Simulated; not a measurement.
AlN: the effect of functional

Crystal: AlN.

```
Al N
1.0
     3.33405    0.00000    0.00000
    -1.66703    2.88737    0.00000
     0.00000    0.00000    4.21530
Al N
2 2
Cartesian
  1.6670 0.9625 1.0538
  0.0000 1.9249 3.1615
  1.6670 0.9625 3.1615
  0.0000 1.9249 1.0538
```

Measurements of this composition are mostly on another form, of space group No. 186.

The cell isn't the ideal one: volume scaled by 1.02.

Alike in all runs:

```yaml
Program: an electronic-structure code
Task: single point
Potentials_or_basis: all-electron LAPW, scalar-relativistic
Basis_error_allowed: 0.002 eV/atom
k_mesh: 9 × 9 × 7
Occupations: fermi-dirac, width 0.05 eV
Spin: no spin polarisation
```

Task: One run gave: gap on the mesh 3.04 eV; pressure -7.3 GPa. Which functional did it use?
A. PBEsol
B. r2SCAN
C. LDA

Result: A.

```tsv
functional	cutoff	gap on the mesh (eV)	pressure (GPa)
LDA	334 eV (chosen from the basis error)	3.13	-12.3
PBEsol	333 eV (chosen from the basis error)	3.04	-7.3
r2SCAN	333 eV (chosen from the basis error)	3.70	-8.9
```

Caveats: an odd mesh through Γ misses points on the zone boundary, where band edges often lie.

Wall-clock times with 4 atoms in the input: PBEsol single point, 3.6 s; LDA single point, 3.8 s; r2SCAN single point, 4.6 s. They ran on 2 threads of Intel Xeon 6975P-C (Granite Rapids). This isn't a like-for-like benchmark. The hosts were shared, and the program was a development build.
